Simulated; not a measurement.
Runs of the program on ScF3. Symmetry: Pm-3m, No. 221, cubic system. Conventional cell: a = 4.012 Å, b = 4.012 Å, c = 4.012 Å, α = 90.00°, β = 90.00°, γ = 90.00°. Sc (site symmetry m-3m) is surrounded by 6 F at 2.01 Å. F (site symmetry 4/mmm) is surrounded by 2 Sc at 2.01 Å.

```csv
level,gap on the mesh (eV),pressure (GPa)
HSE03,(b),1.7
B3LYP,8.98,3.2
PBE0,(a),1.6
PBEsol0,9.61,-0.7
HSE06,8.87,1.6
```

Alike in all rows: task band structure; potentials or basis built-in PAW; no spin polarisation; cell as given; k mesh 4 × 4 × 4; cutoff (eV) 420; smearing fermi-dirac 0.05 eV.

**Question.** Estimate the missing entries.

**Answer.** (a) 9.67; (b) 8.56.

Caveats: the PAW data sets come from PBE, with cores solved anew for the run's functional, which leaves a small shift of forces and pressure; the thresholds are loose for stress.

Cost: 5 timed runs behind this (inputs of 4 atoms) needed 4.3 to 7.5 min of wall time each (median 4.7 min), on 2 threads of Intel Xeon at 2.5 GHz (Skylake/Cascade Lake). The hosts were shared, so the times are rough. The program was a development build.
